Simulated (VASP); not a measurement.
Here is a VASP 6.6.1 calculation.

INCAR

```
PREC = Accurate
ENCUT = 520
EDIFF = 1E-7
ISMEAR = 0
SIGMA = 0.1
LREAL = False
LASPH = True
NELM = 100
ALGO = Normal
ISIF = 2
LWAVE = False
LCHARG = False
GGA = PE
NBANDS = 16
```

File KPOINTS:

```
regular mesh
0
Gamma
  15 15 14
```

The input POSCAR:

```
TiS
1.0
    3.1066206330      0.0000000000      0.0000000000
   -1.5533103165      2.6904123881      0.0000000000
    0.0000000000      0.0000000000      3.1346772298
Ti S
1 1
Direct
    0.6666666667      0.3333333333      0.0000000000
    0.0000000000      0.0000000000      0.5000000000
```

Potentials or basis: VASP PAW PBE potentials, release 64 (Ti_sv, S).

Command:

```console
$ cat potpaw_PBE.64/Ti_sv/POTCAR potpaw_PBE.64/S/POTCAR > POTCAR
$ mpirun -np 1 vasp_std > vasp.out
```

**Question.** Predict the band gap on the k mesh.

**Answer.** None (metal or under the smearing width).

**Question.** Estimate the pressure.

**Answer.** 23.3 GPa.

Stress tensor (GPa, compression positive):
```
23.26  0.00  0.00
 0.00 23.26  0.00
 0.00  0.00 23.40
```

Caveat: so large a pressure means that the cell lies far from this level's equilibrium, or that cutoff or potentials fall short.

Time and hardware: the PBE single point behind this (2 atoms in its input) took 23 s of wall time on one MPI rank of Intel Xeon 6975P-C (Granite Rapids). The host was shared with other jobs, which can slow a run.
